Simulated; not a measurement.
The cell is COD entry 9008620, as deposited and not checked against the literature; nothing was relaxed.

CsCl: DFT, LDA, all-electron LAPW, scalar-relativistic.

Command: `dft run input.yaml --threads 1 --pin off --max-ram 3072MiB --backend cpu --events-out ev --progress --plain --runs-dir out` The run took 11 s on 1 thread of Arm Neoverse V1, on a shared host, peak memory 0.24 GiB.

```yaml
crystal:
  lattice:
    - [0.0, 3.51, 3.51]
    - [3.51, 0.0, 3.51]
    - [3.51, 3.51, 0.0]
  atoms:
    - { symbol: Cs, position: [0.0, 0.0, 0.0] }
    - { symbol: Cl, position: [0.5, 0.5, 0.5] }
kpoints:
  mp_grid: { grid: [6, 6, 6] }
  band_path:
    path:
      - [0.0, 0.0, 0.0]
      - [0.5, 0.0, 0.5]
      - [0.625, 0.25, 0.625]
      - [0.375, 0.375, 0.75]
      - [0.0, 0.0, 0.0]
      - [0.5, 0.5, 0.5]
      - [0.5, 0.25, 0.75]
      - [0.5, 0.0, 0.5]
    npoints: 14
scf:
  occupations: { method: fermi_dirac, width: 0.02 }
hamiltonian:
  xc: lda
  pseudopotentials: { kind: all_electron, lapw: { basis_error: 0.0005 } }
output:
  forces: true
  stress: true
  eigenvalues: true
  populations: true
  dos: { projected: true, de: 0.2, e_range: [-14, 8] }
```

Output:

```
Cs: projections on atomic orbitals take those of the free atom 1s2 2s2 2p6 3s2 3p6 3d10 4s2 4p6 4d10 5s2 5p6 6s1, of charge +0.00 (hamiltonian.pseudopotentials.projection_atoms)
Cl: projections on atomic orbitals take those of the free atom 1s2 2s2 2p6 3s2 3p5, of charge +0.00 (hamiltonian.pseudopotentials.projection_atoms)
LAPW: plane waves up to 5.691 Å⁻¹, error target 5.0e-4 eV per atom; small_component_spin mean_spin; Cl in spheres of 1.710 Å, 13 of its electrons in bands, Dirac shells []; Cs in spheres of 1.800 Å, 27 of its electrons in bands, Dirac shells []
Engine: dft
Pseudopotentials: kind: all_electron
Pseudopotential: Cs, LAPW, valence charge 27, Koelling and Harmon's equation, gaussian nucleus
Pseudopotential: Cl, LAPW, valence charge 13, Koelling and Harmon's equation, gaussian nucleus
Functional definition: SPW92
  exchange = slater_x
  correlation = pw_c
Crystal: 2 atoms, lattice volume = 86.487 Å³
Basis set: ecut = 123.38627181338084 eV, 283 PW (Γ), exchange–correlation at level 2
Bands: 24, of which v1, the nominal top of the filled ones, is band 20 counted from 1 (19 counted from 0)
Symmetry: 48 space group operations
Space group: Fm-3m (ITA 225), of the structure as read, at distance tolerance 4.4e-5 Å
k-points: 16 of 216
Non-local potential: Cs, projectors of the file, none
Non-local potential: Cl, projectors of the file, none
Initial density: superposition of atomic densities (chi_scale 0.1, normalization cell, long waves kept (reshape's long-wave potential 0.00 eV rms))
Initial wavefunctions: plane waves of lowest kinetic energy (no species holds an atomic orbital)
Functional: x = slater, c = lda
iter 1 solved again at ethr=1.33e-3 eV; its pass at ethr=1.00e-1 eV (dr2=5.34e-1 eV) is discarded
SCF iter   1: F=—  HF=-224246.889966 eV  |F-HF|=—  |Δ(HF+E_count)|=         —  Δρ=1.46e-2  dr2=5.33e-1  ethr=1.33e-3  ⟨swp⟩=2.3  Hψ=2380  notcnv=0
preconditioner: auto → none  [insulator: Δε(μ)=5.495 eV  Ē_g=13.811 eV  σ=0.020 eV  W_gap=1.00  n_scr=14 (ndim 8)  ℏωp=16.0 eV  f_vac=0.190  D(μ)=0.00/eV (n_scr^D=0)  ε∞_Penn≈2.3]
iter 2 solved again at ethr=4.15e-5 eV; its pass at ethr=1.33e-3 eV (dr2=1.66e-2 eV) is discarded
SCF iter   2: F=—  HF=-224246.475743 eV  |F-HF|=—  |Δ(HF+E_count)|=   4.14e-1  Δρ=2.83e-3  dr2=1.66e-2  ethr=4.15e-5  ⟨swp⟩=2.1  Hψ=2154  notcnv=0  defer=1
SCF iter   3: F=—  HF=-224246.447730 eV  |F-HF|=—  |Δ(HF+E_count)|=   2.80e-2  Δρ=2.50e-3  dr2=1.53e-2  ethr=4.14e-5  ⟨swp⟩=2.6  Hψ=1323  notcnv=0
SCF iter   4: F=—  HF=-224246.447172 eV  |F-HF|=—  |Δ(HF+E_count)|=   5.58e-4  Δρ=5.88e-4  dr2=8.26e-4  ethr=3.82e-5  ⟨swp⟩=2.2  Hψ=1299  notcnv=0
SCF iter   5: F=—  HF=-224246.447304 eV  |F-HF|=—  |Δ(HF+E_count)|=   1.32e-4  Δρ=8.82e-5  dr2=1.79e-5  ethr=2.06e-6  ⟨swp⟩=2.0  Hψ=1283  notcnv=0
SCF iter   6: F=—  HF=-224246.447314 eV  |F-HF|=—  |Δ(HF+E_count)|=   9.12e-6  Δρ=1.01e-5  dr2=2.29e-7  ethr=4.48e-8  ⟨swp⟩=2.2  Hψ=1252  notcnv=0
SCF iter   7: F=-224246.447314 eV  HF=-224246.447314 eV  |F-HF|=3.67e-9  |Δ(HF+E_count)|=   4.22e-8  Δρ=9.24e-7  dr2=2.08e-9  ethr=5.72e-10  ⟨swp⟩=2.4  Hψ=1254  notcnv=0
SCF 1 converged in 7 iterations: F = -224246.447314 eV  dr2 = 2.08e-9
NSCF: frozen V_eff on 99 k-points
SCF converged after 7 iterations
Free energy (F): -224246.447314 eV
Harris-Foulkes:  -224246.447314 eV  (|F-HF|=3.67e-9)
Internal energy: -224246.447314 eV  (E = F + TS)
E sigma→0 (E₀):  -224246.447314 eV
Fermi energy:    4.709014 eV
--- Per-component energies (eV) ---
  E_band       = -3091.158371
  E_kinetic    = 237595.632926
  E_xc         = -5805.011437
  E_electrostatic = -456037.068803  (all electrons and nuclei)
  E_smearing   = -0.000000  (= −TS)
  E_closure    = 0.000000  (closes the sum)
  E_atoms      = -224239.253908  (free atoms, spherical and without spin; not in F)
  Σ components = -224246.447314   (vs F -224246.447314, Δ=0.00e0)
  Basis errors (estimates in eV, not in F): energy 1.8e-4 per atom: plane waves 1.6e-4 (8.6e-5 summed), levels above the bands 5.9e-121, relativity 1.3e-9, radial functions 2.0e-5, core shells 2.3e-7; eigenvalues (radial functions only) 3.9e-6; not estimated: angular momenta, meshes, grids; target (lapw.basis_error) 5.0e-4; muffin-tin radii Cl 1.710 Å, Cs 1.800 Å
--- Forces (eV/Å), atoms counted from 1 ---
  atom   1  Cs    -0.00000000     0.00000000    -0.00000000
  atom   2  Cl     0.00000000    -0.00000000    -0.00000000
  max |Σ_I F_I| component: 1.15e-31 eV/Å
--- Stress (GPa, compression-positive) ---
       -1.726185       0.000000       0.000000
        0.000000      -1.726185       0.000000
        0.000000       0.000000      -1.726185
  P = ⅓ Tr σ = -1.7262 GPa (-17.262 kbar)
--- Band table (eV; the first three rows and the last of 16) ---
  k-point 0: bands = ["-209.1667", "-179.4457", "-179.4457", "-179.4457", "-149.9472", "-149.9472", "-149.9472", "-63.8031", "-63.8031", "-63.8031", "-63.8009", "-63.8009", "-16.5298", "-9.3622", "-3.1786", "-3.1786", "-3.1786", "2.4177", "2.4177", "2.4177", "6.9126", "9.2397", "9.2397", "9.2397"]
  k-point 1: bands = ["-209.1667", "-179.4457", "-179.4457", "-179.4457", "-149.9472", "-149.9472", "-149.9472", "-63.8031", "-63.8031", "-63.8031", "-63.8009", "-63.8009", "-16.5214", "-9.3767", "-3.2099", "-3.1821", "-3.1821", "2.2174", "2.3241", "2.3241", "7.4969", "9.0893", "9.5405", "9.5405"]
  k-point 2: bands = ["-209.1667", "-179.4457", "-179.4457", "-179.4457", "-149.9472", "-149.9472", "-149.9472", "-63.8031", "-63.8031", "-63.8031", "-63.8009", "-63.8009", "-16.5046", "-9.4059", "-3.2721", "-3.1890", "-3.1890", "1.8896", "2.1484", "2.1484", "8.7024", "9.2046", "10.3415", "10.3415"]
  k-point 15: bands = ["-209.1667", "-179.4457", "-179.4457", "-179.4457", "-149.9472", "-149.9472", "-149.9472", "-63.8031", "-63.8031", "-63.8031", "-63.8009", "-63.8009", "-16.4874", "-9.3782", "-3.5496", "-3.4185", "-3.2457", "2.1228", "2.4089", "2.4148", "8.2920", "9.8652", "10.0575", "11.4812"]
--- Löwdin populations: 2 sites ---
  site symbol       q [e]
     0     Cs     54.2031
     1     Cl     17.7194
  spilling = 0.001076 (of n_electrons = 72.000000)
```

populations.tsv:

```
# site	symbol	l	j	q
# orbitals = lowdin
# n_electrons = 72.000000
# spilling = 0.001076
# projection_atom_Cs: 1s2 2s2 2p6 3s2 3p6 3d10 4s2 4p6 4d10 5s2 5p6 6s1
# projection_atom_Cl: 1s2 2s2 2p6 3s2 3p5
0	Cs	0_1S	-	1.999999
0	Cs	0_2S	-	1.999990
0	Cs	0_3S	-	1.999877
0	Cs	0_4S	-	1.998600
0	Cs	0_5S	-	1.972914
0	Cs	0_6S	-	0.255573
0	Cs	1_2P	-	5.999999
0	Cs	1_3P	-	5.999988
0	Cs	1_4P	-	5.999877
0	Cs	1_5P	-	5.976369
0	Cs	2_3D	-	9.999991
0	Cs	2_4D	-	9.999926
1	Cl	0_1S	-	1.999965
1	Cl	0_2S	-	1.998311
1	Cl	0_3S	-	1.928817
1	Cl	1_2P	-	5.999914
1	Cl	1_3P	-	5.792438
```
